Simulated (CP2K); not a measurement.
WC under changes of volume

One of the cells (10.542 Å³/atom); the others are scaled copies at fixed shape and fractional positions:

```xyz
2
Lattice="3.1009 0.0000 0.0000 1.5505 2.6855 0.0000 1.5505 0.8952 2.5319" Properties=species:S:1:pos:R:3 pbc="T T T"
W     0.0000    0.0000    0.0000
C     3.1009    1.7903    1.2659
```

Measurements of this composition are mostly on another form, of space group No. 187.

- Program: CP2K 2026.2
- Functional: LDA
- Potentials or basis: GTH_POTENTIALS W GTH-PADE-q14, C GTH-PADE-q4; TZVP-MOLOPT-PBE-GTH basis
- Density cutoff: 6123 eV
- k mesh: 10 × 10 × 10
- Occupations: fermi-dirac, width 0.05 eV
- Spin: no spin polarisation

```csv
volume (Å³/atom),energy over the lowest point (meV/atom),pressure (GPa)
9.910,0.00,-86.8
10.120,122.74,-99.2
10.331,260.14,-109.3
10.542,409.34,-117.3
10.753,568.06,-123.2
10.964,733.08,-127.4
11.175,?,?
```

Q: What does the run at 11.175 Å³/atom give?

A: Energy over the lowest point 900.54 meV/atom; pressure -130.4 GPa.

Worked out: A Birch-Murnaghan fit of order 3 (a polynomial in V^(-2/3)) to the other rows has no minimum within the range. It gives 903.55 meV/atom at 11.175 Å³/atom, against the run's 900.54, and -dE/dV = -130.9 GPa, against -130.4.

Energies are extrapolated to zero smearing.

Caveats: the basis of atomic orbitals isn't converged, which shifts pressures, moduli and gaps; the run breaks the cell's symmetry a little (some runs).

Run times: 7 timed runs behind this (LDA single point; inputs of 2 atoms) took 88 s to 2 min of wall time each (median 1.9 min), on one thread of Arm Neoverse V2. Launch command: `OMP_NUM_THREADS=1 cp2k.psmp -i wc_eos.inp -o wc_eos.out`. The hosts were shared with other jobs.
